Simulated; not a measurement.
**All-electron card of CuI**

```xyz
4
Lattice="4.0902 0.0000 0.0000 0.0000 4.0902 0.0000 0.0000 0.0000 6.5515" Properties=species:S:1:pos:R:3 pbc="T T T"
Cu    2.0451    2.0451    0.0000
Cu    0.0000    0.0000    0.0000
I     2.0451    0.0000    1.6835
I     0.0000    2.0451    4.8680
```

Atom numbers follow the list: Cu1, Cu2, I3, I4.

Structure from Materials Project entry mp-22863 (possibly hypothetical), not relaxed further.

Spin–orbit coupling is left out, though it moves levels of the heavy atoms by tenths of an eV or more.

Levels of theory: DFT, r2SCAN, all-electron LAPW, scalar-relativistic; DFT, r2SCAN, PAW with the program's default frozen-core files, scalar-relativistic; DFT, r2SCAN, all-electron PAW with datasets made for the crystal, scalar-relativistic.

For LAPW: a Γ-centred 6×6×4 k mesh, Fermi–Dirac smearing of 0.02 eV, basis error target 1 meV/atom, no spin polarisation. PAW takes a cutoff of 500 eV at this cell (files made with PBE, cores remade for this functional). The crystal-made all-electron datasets (AE datasets) take a cutoff of 260 eV at this cell. The runs share mesh, smearing and spin set-up. Values come from LAPW unless marked.

No spin–orbit coupling: at heavy atoms the gradients can be off by tens of per cent for that reason.

```json
{
 "Pressure at this cell": "0.19 GPa",
 "Volume per atom": "27.40 Å³"
}
```

Problem. Field gradients Vzz (crystal-made datasets): what does the calculation give?

Solution. Cu1 -0.82 (η = 0.00), I3 12.84 (η = 0.00) in 10²¹ V/m².

Problem. Predict this quantity. Bader charges (from the PAW run).

Solution. Cu1 +0.37, I3 -0.37 e.

Problem. Give the computed value. Löwdin charges (with 0.36 e of the cell spilling out of the atomic basis, so their sizes and signs hang on that basis).

Solution. Cu1 0.47, I3 -0.29 e.

Problem. Give the computed value. Band gap.

Solution. 2.09 eV, direct at Γ.

Time and hardware: 3 timed runs behind this (inputs of 4 atoms) took 37 to 41 s of wall time each, on one thread (processor not recorded). The program was a development build.
